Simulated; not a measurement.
Input and command of a plane-wave DFT calculation:

```yaml
crystal:
  lattice:
    - [2.4935002839, 1.4396230601, 2.06267]
    - [-2.4935002839, 1.4396230601, 2.06267]
    - [0.0, -2.8792461203, 2.06267]
  atoms:
    - { symbol: Li, position: [0.5, 0.5, 0.5] }
    - { symbol: Pb, position: [0.0408712632, 0.0408712632, -0.0408712632] }
basis:
  ecutwfc: 500
kpoints:
  mp_grid: { grid: [12, 12, 12] }
hamiltonian:
  xc: r2scan
scf:
  occupations: { method: gaussian, width: 0.15 }
output:
  forces: true
  stress: true
  eigenvalues: true
```

```bash
dft run input.yaml --threads 1 --pin off --max-ram 2560MiB --backend cpu --events-out ev --progress --plain --runs-dir out
```

Processor: Arm Neoverse V1, 1 thread, on a host shared with other jobs.

Problem. Estimate time, memory and problem size.

Solution. About 72 s on 1 thread of Arm Neoverse V1 (shared host), peak memory 0.74 GiB. It solves 13 bands at 476 k points (the mesh reduced by symmetry) with about 1153 plane waves, in 6 SCF iterations.
